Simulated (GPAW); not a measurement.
# Pt (P6_3/mmc) in GPAW: notebook, part 2 of 2

GPAW 26.7.0.

## 3. Relaxation of cell and atoms, PBEsol+D4

Contents of run.py:

```python
from ase import Atoms
from ase.calculators.mixing import SumCalculator
from ase.filters import FrechetCellFilter
from ase.io import write
from ase.optimize import BFGS
from dftd4.ase import DFTD4
from gpaw import GPAW, PW, setup_paths

setup_paths.insert(0, '.')

atoms = Atoms(['Pt', 'Pt'],
              cell=[[2.7606656158, 0.0, 0.0],
                    [-1.3803328079, 2.3908065546, 0.0],
                    [0.0, 0.0, 4.792134]],
              scaled_positions=[[0.3333333333, 0.6666666667, 0.25],
                                [0.6666666667, 0.3333333333, 0.75]],
              pbc=True)

calc = GPAW(mode=PW(600),
            xc='PBEsol',
            kpts={'size': (8, 8, 4), 'gamma': True},
            occupations={'name': 'fermi-dirac', 'width': 0.05},
            nbands=29,
            convergence={'density': 1e-05, 'forces': 0.0001},
            maxiter=150,
            txt='gpaw.txt')
atoms.calc = SumCalculator([calc, DFTD4(method='pbesol')])
opt = BFGS(FrechetCellFilter(atoms), trajectory='relax.traj', logfile='-')
done = opt.run(fmax=0.02, steps=60)
calc.write('gs.gpw')
write('result.traj', atoms)
print('Converged:', done)
print('Cell:', atoms.cell.cellpar().round(4))
print('Volume:', round(atoms.get_volume(), 4))
print(atoms.get_scaled_positions().round(5))
```

Potentials or basis: PAW data sets generated in the run's folder for this functional, pw.

Run with:

```bash
$ gpaw-setup -f PBEsol Pt
$ OMP_NUM_THREADS=1 python run.py
```

gpaw.txt:

```text
__  _  _
 | _ |_)|_||  |
 |__||  | ||/\| - 26.7.0

Input parameters:
  mode=PW(ecut=600.0),
  convergence={'density': 1e-05, 'forces': 0.0001},
  kpts=MonkhorstPack(size=(8, 8, 4), gamma=True),
  maxiter=150,
  nbands=29,
  occupations=Occupations(name='fermi-dirac', width=0.05),
  xc=XC(name='PBEsol')

Diagonalizing LCAO Hamiltonian
Converting LCAO to pw mode

          Pt

        Pt

Atoms  # Å, Bohr magnetons
|   | symbol |         x |        y |        z |    initial magnetic moments |
|---|--------|-----------|----------|----------|-----------------------------|
| 0 |     Pt | -0.000000 | 1.593871 | 1.198033 | ( 0.0000,  0.0000,  0.0000) |
| 1 |     Pt |  1.380333 | 0.796936 | 3.594100 | ( 0.0000,  0.0000,  0.0000) |

Unit cell  # Å
| periodic |         x |        y |        z |  lengths |     angles |
|----------|-----------|----------|----------|----------|------------|
|      yes |  2.760666 | 0.000000 | 0.000000 | 2.760666 |  90.000000 |
|      yes | -1.380333 | 2.390807 | 0.000000 | 2.760666 |  90.000000 |
|      yes |  0.000000 | 0.000000 | 4.792134 | 4.792134 | 120.000000 |

Number of symmetries: 12
Symmetry operations  # r_c * U_cc + t_c -> r_c
|    | kind |            matrix            |
|----|------|------------------------------|
|  0 |  σ   |  1, 1, 0,  0,-1, 0,  0, 0, 1 |
|  1 |  S6  |  1, 1, 0, -1, 0, 0,  0, 0,-1 |
|  2 |  E   |  1, 0, 0,  0, 1, 0,  0, 0, 1 |
|  3 |  C2  |  1, 0, 0, -1,-1, 0,  0, 0,-1 |
|  4 |  C2  |  0, 1, 0,  1, 0, 0,  0, 0,-1 |
|  5 |  C3  |  0, 1, 0, -1,-1, 0,  0, 0, 1 |
|  6 |  S6  |  0,-1, 0,  1, 1, 0,  0, 0,-1 |
|  7 |  σ   |  0,-1, 0, -1, 0, 0,  0, 0, 1 |
|  8 |  σ   | -1, 0, 0,  1, 1, 0,  0, 0, 1 |
|  9 |  i   | -1, 0, 0,  0,-1, 0,  0, 0,-1 |
| 10 |  C3  | -1,-1, 0,  1, 0, 0,  0, 0, 1 |
| 11 |  C2  | -1,-1, 0,  0, 1, 0,  0, 0,-1 |

BZ-sampling:
  Number of BZ points: 256
  Number of IBZ points: 35

  Monkhorst-Pack size: [8, 8, 4]
  Monkhorst-Pack shift: [0.0625, 0.0625, 0.125]

K-points  # in reciprocal-cell coordinates
|     |                                coordinates |     weight |
|-----|--------------------------------------------|------------|
|   0 | (  0.00000000,   0.00000000,   0.00000000) | 0.00390625 |
|   1 | (  0.00000000,   0.00000000,   0.25000000) | 0.00781250 |
|   2 | (  0.00000000,   0.00000000,   0.50000000) | 0.00390625 |
|   3 | (  0.12500000,   0.00000000,  -0.25000000) | 0.02343750 |
|   4 | (  0.12500000,   0.00000000,   0.00000000) | 0.02343750 |
|   5 | (  0.12500000,   0.00000000,   0.25000000) | 0.02343750 |
|   6 | (  0.12500000,   0.00000000,   0.50000000) | 0.02343750 |
|   7 | (  0.25000000,  -0.12500000,   0.00000000) | 0.02343750 |
|   8 | (  0.25000000,  -0.12500000,   0.25000000) | 0.04687500 |
|   9 | (  0.25000000,  -0.12500000,   0.50000000) | 0.02343750 |
| ... |                                            |            |
|  34 | (  0.50000000,   0.50000000,   0.50000000) | 0.01171875 |
[... 119 lines left out ...]
Fermi level: 10.974
Eigenvalues  # (at kpt = [0.000, 0.000, 0.000])
| band index |      eig [eV] | occ [0-2] |
|------------|---------------|-----------|
|          0 |       -41.644 |     2.000 |
|        ... |               |           |
|         10 |         7.623 |     2.000 |
|         11 |         7.985 |     2.000 |
|         12 |         7.985 |     2.000 |
|         13 |         9.223 |     2.000 |
|         14 |         9.223 |     2.000 |
|         15 |        10.266 |     2.000 |
[... 8 lines left out ...]
|         24 |        33.917 |     0.000 |
|         25 |        33.917 |     0.000 |
|        ... |               |           |
|         28 |        35.777 |     0.000 |

No gap
No difference between direct/indirect transitions

Stress tensor  # eV/Ang^3
|         x |         y |         z |
|-----------|-----------|-----------|
|  0.059628 | -0.000000 |  0.000000 |
| -0.000000 |  0.059628 | -0.000000 |
|  0.000000 | -0.000000 |  0.078327 |

Forces  # eV/Ang
|       x |        y |        z |
|---------|----------|----------|
| 0.00000 |  0.00000 |  0.00000 |  # Pt   0
| 0.00000 | -0.00000 | -0.00000 |  # Pt   1

Interpolating wave functions to new cell

          Pt

        Pt

Atoms  # Å, Bohr magnetons
|   | symbol |         x |        y |        z |    initial magnetic moments |
|---|--------|-----------|----------|----------|-----------------------------|
| 0 |     Pt | -0.000000 | 1.578754 | 1.184141 | ( 0.0000,  0.0000,  0.0000) |
| 1 |     Pt |  1.367241 | 0.789377 | 3.552423 | ( 0.0000,  0.0000,  0.0000) |

Unit cell  # Å
| periodic |         x |        y |         z |  lengths |     angles |
|----------|-----------|----------|-----------|----------|------------|
|      yes |  2.734481 | 0.000000 |  0.000000 | 2.734481 |  90.000000 |
|      yes | -1.367241 | 2.368130 | -0.000000 | 2.734481 |  90.000000 |
|      yes |  0.000000 | 0.000000 |  4.736564 | 4.736564 | 120.000000 |

Number of symmetries: 12
Symmetry operations  # r_c * U_cc + t_c -> r_c
|    | kind |            matrix            |
|----|------|------------------------------|
|  0 |  σ   |  1, 1, 0,  0,-1, 0,  0, 0, 1 |
|  1 |  S6  |  1, 1, 0, -1, 0, 0,  0, 0,-1 |
|  2 |  E   |  1, 0, 0,  0, 1, 0,  0, 0, 1 |
|  3 |  C2  |  1, 0, 0, -1,-1, 0,  0, 0,-1 |
|  4 |  C2  |  0, 1, 0,  1, 0, 0,  0, 0,-1 |
|  5 |  C3  |  0, 1, 0, -1,-1, 0,  0, 0, 1 |
|  6 |  S6  |  0,-1, 0,  1, 1, 0,  0, 0,-1 |
|  7 |  σ   |  0,-1, 0, -1, 0, 0,  0, 0, 1 |
|  8 |  σ   | -1, 0, 0,  1, 1, 0,  0, 0, 1 |
|  9 |  i   | -1, 0, 0,  0,-1, 0,  0, 0,-1 |
| 10 |  C3  | -1,-1, 0,  1, 0, 0,  0, 0, 1 |
| 11 |  C2  | -1,-1, 0,  0, 1, 0,  0, 0,-1 |

BZ-sampling:
  Number of BZ points: 256
  Number of IBZ points: 35

  Monkhorst-Pack size: [8, 8, 4]
  Monkhorst-Pack shift: [0.0625, 0.0625, 0.125]
[... 568 lines left out ...]
Fermi level: 12.155
Eigenvalues  # (at kpt = [0.000, 0.000, 0.000])
| band index |      eig [eV] | occ [0-2] |
|------------|---------------|-----------|
|          0 |       -40.749 |     2.000 |
|        ... |               |           |
|         10 |         8.464 |     2.000 |
|         11 |         8.886 |     2.000 |
|         12 |         8.886 |     2.000 |
|         13 |        10.135 |     2.000 |
|         14 |        10.135 |     2.000 |
|         15 |        11.255 |     2.000 |
[... 8 lines left out ...]
|         24 |        35.375 |     0.000 |
|         25 |        35.375 |     0.000 |
|        ... |               |           |
|         28 |        37.702 |     0.000 |

No gap
No difference between direct/indirect transitions

Stress tensor  # eV/Ang^3
|         x |         y |         z |
|-----------|-----------|-----------|
| -0.037458 |  0.000000 |  0.000000 |
|  0.000000 | -0.037458 | -0.000000 |
|  0.000000 | -0.000000 | -0.015265 |

Forces  # eV/Ang
|        x |       y |        z |
|----------|---------|----------|
| -0.00000 | 0.00000 | -0.00000 |  # Pt   0
|  0.00000 | 0.00000 |  0.00000 |  # Pt   1

Interpolating wave functions to new cell

          Pt

        Pt

Atoms  # Å, Bohr magnetons
|   | symbol |         x |        y |        z |    initial magnetic moments |
|---|--------|-----------|----------|----------|-----------------------------|
| 0 |     Pt | -0.000000 | 1.574727 | 1.157923 | ( 0.0000,  0.0000,  0.0000) |
| 1 |     Pt |  1.363754 | 0.787364 | 3.473772 | ( 0.0000,  0.0000,  0.0000) |

Unit cell  # Å
| periodic |         x |        y |         z |  lengths |     angles |
|----------|-----------|----------|-----------|----------|------------|
|      yes |  2.727508 | 0.000000 | -0.000000 | 2.727508 |  90.000000 |
|      yes | -1.363754 | 2.362091 |  0.000000 | 2.727508 |  90.000000 |
|      yes | -0.000000 | 0.000000 |  4.631694 | 4.631694 | 120.000000 |

Number of symmetries: 12
Symmetry operations  # r_c * U_cc + t_c -> r_c
|    | kind |            matrix            |
|----|------|------------------------------|
|  0 |  σ   |  1, 1, 0,  0,-1, 0,  0, 0, 1 |
|  1 |  S6  |  1, 1, 0, -1, 0, 0,  0, 0,-1 |
|  2 |  E   |  1, 0, 0,  0, 1, 0,  0, 0, 1 |
|  3 |  C2  |  1, 0, 0, -1,-1, 0,  0, 0,-1 |
|  4 |  C2  |  0, 1, 0,  1, 0, 0,  0, 0,-1 |
|  5 |  C3  |  0, 1, 0, -1,-1, 0,  0, 0, 1 |
|  6 |  S6  |  0,-1, 0,  1, 1, 0,  0, 0,-1 |
|  7 |  σ   |  0,-1, 0, -1, 0, 0,  0, 0, 1 |
|  8 |  σ   | -1, 0, 0,  1, 1, 0,  0, 0, 1 |
|  9 |  i   | -1, 0, 0,  0,-1, 0,  0, 0,-1 |
| 10 |  C3  | -1,-1, 0,  1, 0, 0,  0, 0, 1 |
| 11 |  C2  | -1,-1, 0,  0, 1, 0,  0, 0,-1 |

BZ-sampling:
  Number of BZ points: 256
  Number of IBZ points: 35

  Monkhorst-Pack size: [8, 8, 4]
  Monkhorst-Pack shift: [0.0625, 0.0625, 0.125]
[... 349 lines left out ...]
Fermi level: 12.144
Eigenvalues  # (at kpt = [0.000, 0.000, 0.000])
| band index |      eig [eV] | occ [0-2] |
|------------|---------------|-----------|
|          0 |       -40.790 |     2.000 |
|        ... |               |           |
|         10 |         8.463 |     2.000 |
|         11 |         8.910 |     2.000 |
|         12 |         8.910 |     2.000 |
|         13 |        10.014 |     2.000 |
|         14 |        10.014 |     2.000 |
|         15 |        11.356 |     2.000 |
[... 8 lines left out ...]
|         24 |        35.277 |     0.000 |
|         25 |        35.277 |     0.000 |
|        ... |               |           |
|         28 |        37.499 |     0.000 |

No gap
No difference between direct/indirect transitions

Stress tensor  # eV/Ang^3
|         x |         y |         z |
|-----------|-----------|-----------|
| -0.026660 |  0.000000 | -0.000000 |
|  0.000000 | -0.026660 | -0.000000 |
| -0.000000 | -0.000000 | -0.026448 |

Forces  # eV/Ang
|        x |        y |        z |
|----------|----------|----------|
| -0.00000 | -0.00000 |  0.00005 |  # Pt   0
|  0.00000 |  0.00000 | -0.00005 |  # Pt   1

# Writing to gs.gpw (mode='')
```

Hardware: 1 thread of Arm Neoverse V1, shared host.

What came out:

* Free energy: -15.3569 eV
* Relaxed volume: 14.90 Å³/atom
* Relaxed cell: a = 2.729 Å, b = 2.729 Å, c = 4.621 Å, α = 90.00°, β = 90.00°, γ = 120.00°
* Space group after relaxing (to 0.05 Å): P6_3/mmc (No. 194)
* Energy gained by relaxing: 47.7 meV/atom
* Ionic steps: 6
* Pressure after relaxing: -0.1 GPa
* Band gap on the k mesh: none (metal or under the smearing width)
* Dispersion energy per atom: -0.456 eV

Step by step:
| step | energy change (eV) | largest force (eV/Å) | pressure (GPa) | volume (Å³) |
| --- | --- | --- | --- | --- |
| 1 | 0.0000 | 0.0000 | -14.53 | 31.63 |
| 2 | -0.0678 | 0.0000 | -7.45 | 30.67 |
| 3 | -0.0909 | 0.0000 | 1.12 | 29.72 |
| 4 | -0.0925 | 0.0000 | 0.41 | 29.78 |
| 5 | -0.0953 | 0.0000 | -0.44 | 29.84 |
| 6 | -0.0954 | 0.0000 | -0.14 | 29.80 |

Final structure:
```
Pt
1.0
     2.72906    0.00000    0.00000
    -1.36453    2.36344    0.00000
     0.00000    0.00000    4.62094
Pt
2
Direct
  0.33333 0.66667 0.25000
  0.66667 0.33333 0.75000
```

Levels at points of the mesh, in eV from the Fermi level:
```csv
k point,band 13,band 14,band 15,band 16,band 17,band 18,band 19,band 20
"(0.00, 0.00, 0.00)",-3.23,-2.13,-2.13,-0.79,-0.24,-0.24,5.48,15.26
"(0.00, 0.00, 0.50)",-3.71,-3.71,-0.87,-0.87,-0.87,-0.87,12.94,12.94
"(0.50, 0.50, 0.00)",-2.94,0.12,0.25,0.51,2.36,3.92,7.73,9.35
"(0.50, 0.50, 0.50)",-0.97,-0.97,0.40,0.40,1.71,1.71,6.90,6.90
```

Caveat: the real-space grid changes only in steps as the cell moves; pairwise dispersion overbinds metals, which lowers pressure and volume. Spin-orbit coupling is left out, which matters for the levels of Pt.
